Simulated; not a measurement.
Input and command of a calculation (plane waves; scalar-relativistic PAW potentials unless the input names others):

```yaml
crystal:
  lattice:
    - [3.0630374319, 0.0, 0.0]
    - [-1.531518716, 2.6526682288, 0.0]
    - [0.0, 0.0, 6.9448765044]
  atoms:
    - { symbol: W, position: [0.3333333333, 0.6666666667, 0.75] }
    - { symbol: W, position: [0.6666666667, 0.3333333333, 0.25] }
    - { symbol: "N", position: [0.0, 0.0, 0.9098686533] }
    - { symbol: "N", position: [0.0, 0.0, 0.0901313467] }
    - { symbol: "N", position: [0.0, 0.0, 0.4098686533] }
    - { symbol: "N", position: [0.0, 0.0, 0.5901313467] }
basis:
  ecutwfc: 420
kpoints:
  mp_grid: { grid: [12, 12, 4] }
hamiltonian:
  xc: pbesol
scf:
  occupations: { method: tetrahedron_uncorrected }
  convergence: { dr2_threshold: 0.0001 }
output:
  forces: true
  eigenvalues: true
  stress: true
```

```bash
dft run input.yaml --threads 1 --pin off --max-ram 2560MiB --backend cpu --events-out ev --progress --plain --runs-dir out
```

Abridged log:
```
Warning: scf.convergence.dr2_threshold = 1e-4 eV is looser than this run's default, which is 1e-7 eV or tighter. The error in the forces grows as the threshold's square root, so leave the key out unless less accurate forces are enough
Warning: output.stress: scf.convergence.dr2_threshold = 1e-4 eV is looser than the 6e-10 eV advised for a printed stress (1e-10 eV for each atom of the cell: 6). ...
Basis set: ecut = 420 eV, 1115 PW (Γ), exchange–correlation on 48×48×96 points (8 copies of the dense FFT grid, shifted against one another)
Bands: 30, of which v1, the nominal top of the filled ones, is band 24 counted from 1 (23 counted from 0)
Symmetry: 24 space group operations
k-points: 57 of 576
SCF iter   1: F=—  HF=-22027.589550 eV  |F-HF|=—  |Δ(HF+E_count)|=         —  Δρ=1.95e-2  dr2=1.59e-1  ethr=1.77e-3  ⟨swp⟩=6.2  Hψ=7651  notcnv=0
SCF iter   2: F=—  HF=-22027.564046 eV  |F-HF|=—  |Δ(HF+E_count)|=   2.55e-2  Δρ=7.60e-3  dr2=1.56e-2  ethr=3.31e-4  ⟨swp⟩=2.1  Hψ=2534  notcnv=0  defer=98
SCF iter   3: F=—  HF=-22027.563444 eV  |F-HF|=—  |Δ(HF+E_count)|=   6.01e-4  Δρ=4.13e-3  dr2=5.03e-3  ethr=3.25e-5  ⟨swp⟩=2.2  Hψ=2032  notcnv=0  defer=98
SCF iter   4: F=—  HF=-22027.563081 eV  |F-HF|=—  |Δ(HF+E_count)|=   3.63e-4  Δρ=3.83e-4  dr2=7.22e-5  ethr=1.05e-5  ⟨swp⟩=2.2  Hψ=2292  notcnv=0  defer=98
SCF iter   5: F=-22027.563091 eV  HF=-22027.563094 eV  |F-HF|=3.62e-6  |Δ(HF+E_count)|=   1.31e-5  Δρ=1.10e-4  dr2=5.89e-6  ethr=1.50e-7  ⟨swp⟩=2.0  Hψ=2777  notcnv=0  defer=98
SCF iter   6: F=-22027.563094 eV  HF=-22027.563094 eV  |F-HF|=8.40e-9  |Δ(HF+E_count)|=   2.42e-7  Δρ=1.42e-5  dr2=1.10e-7  ethr=1.23e-8  ⟨swp⟩=4.5  Hψ=6058  notcnv=0
SCF 1 converged in 6 iterations: F = -22027.563094 eV  dr2 = 1.10e-7
SCF converged after 6 iterations
Free energy (F): -22027.563094 eV
Harris-Foulkes:  -22027.563094 eV  (|F-HF|=8.40e-9)
Internal energy: -22027.563094 eV  (E = F + TS)
E sigma→0 (E₀):  -22027.563094 eV
Fermi energy:    18.209731 eV
--- Forces (eV/Å), atoms counted from 1 ---
  atom   1  W      0.00000000     0.00000000     0.00000000
  atom   2  W      0.00000000     0.00000000     0.00000000
  atom   3  N      0.00000000     0.00000000    -5.21366082
  atom   4  N      0.00000000     0.00000000     5.21366082
  atom   5  N      0.00000000     0.00000000    -5.21366082
  atom   6  N      0.00000000     0.00000000     5.21366082
--- Stress (GPa, compression-positive) ---
      -19.937889       0.000000       0.000000
        0.000000     -19.937889       0.000000
        0.000000       0.000000     103.699710
  P = ⅓ Tr σ = 21.2746 GPa (212.746 kbar)
```

Apart from outputs and empty bands, the input differs from a reference run on usual settings in scf.occupations.width: 0.05 → not typed; scf.occupations.method: "gaussian" → "tetrahedron_uncorrected"; scf.convergence.dr2_threshold: not typed → 0.0001. The reference, at the same geometry (not necessarily relaxed), gave pressure 21.28 GPa, largest force 5.214 eV/Å, gap on the mesh 0.57 eV. This run converged in 6 SCF iterations (reference: 6) with an energy at zero smearing within 0.01 meV/atom of the reference's, pressure 21.27 GPa, largest force 5.214 eV/Å, gap on the mesh 0.57 eV.

The SCF went on to a residual of 1.1e-07 eV, far under the typed threshold, which therefore didn't bind.

Time: 3.3 s on 1 thread of Intel(R) Xeon(R) Platinum 8375C CPU @ 2.90GHz (Ice Lake), with other jobs on the host, peak memory 0.42 GiB.